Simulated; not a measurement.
## Response of HfTc to small distortions

```
CELL_PARAMETERS angstrom
3.27000 0.00000 0.00000
0.00000 3.27000 0.00000
0.00000 0.00000 3.27000
ATOMIC_POSITIONS crystal
Hf 0.00000 0.00000 0.00000
Tc 0.50000 0.50000 0.50000
```

Atom numbers follow the list: Hf1, Tc2.

The cell is COD entry 1523439, as deposited and not checked against the literature; nothing was relaxed.

Spin polarisation is left out, and whether a magnetic state lies lower isn't shown here.

Spin–orbit coupling is left out, though it moves levels of the heavy atoms by tenths of an eV or more.

The calculation used an electronic-structure code, DFT, PBE, all-electron PAW with datasets made for the crystal, scalar-relativistic.

Sampling and basis: a Γ-centred 13×13×13 k mesh, Fermi–Dirac smearing of 0.05 eV, cutoff 380 eV (chosen by the program for this cell), no spin polarisation.

The unchanged cell is at -0.50 GPa, so energy changes include a term −P ΔV where the volume moves.

In a metal, stresses and small energies carry noise from the k mesh.

x, y and z are the Cartesian axes of the cell as listed; fractional coordinates follow a strain, and an engineering shear is twice the off-diagonal strain component.

Q: One change gave: energy change +80 meV/atom; stress change (xx, yy, zz, yz, xz, xy) 21.05, 21.05, 11.67, 0.00, 0.00, 0.00 GPa, compression positive. Which change was it?
A. x and y strained by -4 %, z held
B. atom 1 (Hf) moved by (0.0800, 0.0000, 0.0000) Å
C. z strained by +4 % at fixed volume

A: A. For z strained by +4 % at fixed volume: energy change +24 meV/atom; stress change (xx, yy, zz, yz, xz, xy) 3.89, 3.89, -6.86, 0.00, 0.00, 0.00 GPa, compression positive. For atom 1 (Hf) moved by (0.0800, 0.0000, 0.0000) Å: energy change +13 meV/atom; stress change (xx, yy, zz, yz, xz, xy) 0.05, 0.49, 0.49, 0.00, 0.00, 0.00 GPa, compression positive; change of the force on Hf1 (-0.629, 0.000, 0.000) eV/Å.

Q: What force constant does this one finite step give for Hf1 along its displacement (all its periodic images move with it)?

A: k = −ΔF·u/|u|² = 7.86 eV/Å², so the force pulls the atom back.

Time and hardware: 4 timed runs behind this (inputs of 2 atoms) needed 37 s to 2.4 min of wall time each, on one thread of AMD EPYC 7R43 (Zen 3) or Intel Xeon Platinum 8259CL (Skylake/Cascade Lake). Launch command: `dft run input.yaml --threads 1 --pin off --max-ram 2048MiB --backend cpu --events-out ev --progress --plain --runs-dir out`. The hosts were shared with other jobs. The program was a development build.
